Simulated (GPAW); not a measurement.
Set up this calculation in GPAW 26.7.0, as an ASE script.

| Item | Value |
| --- | --- |
| Task | equation of state |
| Functional | PBE |
| Potentials or basis | GPAW PAW data sets (gpaw-data 1.2.1) |
| Cutoff | 600 eV |
| Basis | pw |
| k mesh | 7 × 7 × 7 |
| Occupations | fermi-dirac, width 0.05 eV |
| Spin | no spin polarisation |
| Maxiter | 150 |
| Eos scales | [0.94, 0.96, 0.98, 1.0, 1.02, 1.04, 1.06] |

The structure of Pb lies in POSCAR:

```
Pb
1.0
    0.0000000000      3.4390000555      3.4390000555
    3.4390000555      0.0000000000      3.4390000555
    3.4390000555      3.4390000555      0.0000000000
Pb
2
Direct
    0.2500000000      0.2500000000      0.2500000000
    0.0000000000      0.0000000000      0.0000000000
```

This isn't the form of Pb at room conditions, which is fcc.

One way to write it, as run:

run.py

```python
from ase.eos import EquationOfState
from ase.io import Trajectory, read
from ase.units import GPa
from gpaw import GPAW, PW

atoms = read('POSCAR')

traj = Trajectory('eos.traj', 'w')
volumes, energies = [], []
for x in [0.94, 0.96, 0.98, 1.0, 1.02, 1.04, 1.06]:
    a = atoms.copy()
    a.set_cell(atoms.cell * x**(1 / 3), scale_atoms=True)
    calc = GPAW(mode=PW(600),
                xc='PBE',
                kpts={'size': (7, 7, 7), 'gamma': True},
                occupations={'name': 'fermi-dirac', 'width': 0.05},
                nbands=24,
                convergence={'density': 1e-05, 'energy': 1e-05},
                maxiter=150,
                txt=f'eos-{x:.2f}.txt')
    a.calc = calc
    energies.append(a.get_potential_energy(force_consistent=True))
    volumes.append(a.get_volume())
    p = -a.get_stress()[:3].mean() / GPa
    calc.write(f'eos-{x:.2f}.gpw')
    traj.write(a)
    print(f'{x:.2f} {volumes[-1]:10.4f} A^3 {energies[-1]:14.6f} eV {p:9.3f} GPa', flush=True)

v0, e0, B = EquationOfState(volumes, energies, eos='birchmurnaghan').fit()
print(f'V0 = {v0:.4f} A^3, E0 = {e0:.6f} eV, B0 = {B / GPa:.2f} GPa')
```

Potentials or basis: GPAW PAW data sets (gpaw-data 1.2.1), pw.

Command:

```console
$ OMP_NUM_THREADS=1 python run.py
```

Results of the run:

```json
{
  "Equilibrium volume": "43.52 Å³/atom (rough: see the caveat)",
  "Bulk modulus": "26 GPa (rough)"
}
```

Caveat: the minimum lies near or beyond the end of the volumes run.

Wall time 3 min on 1 thread of Arm Neoverse V1 (shared host), peak memory 0.32 GiB.
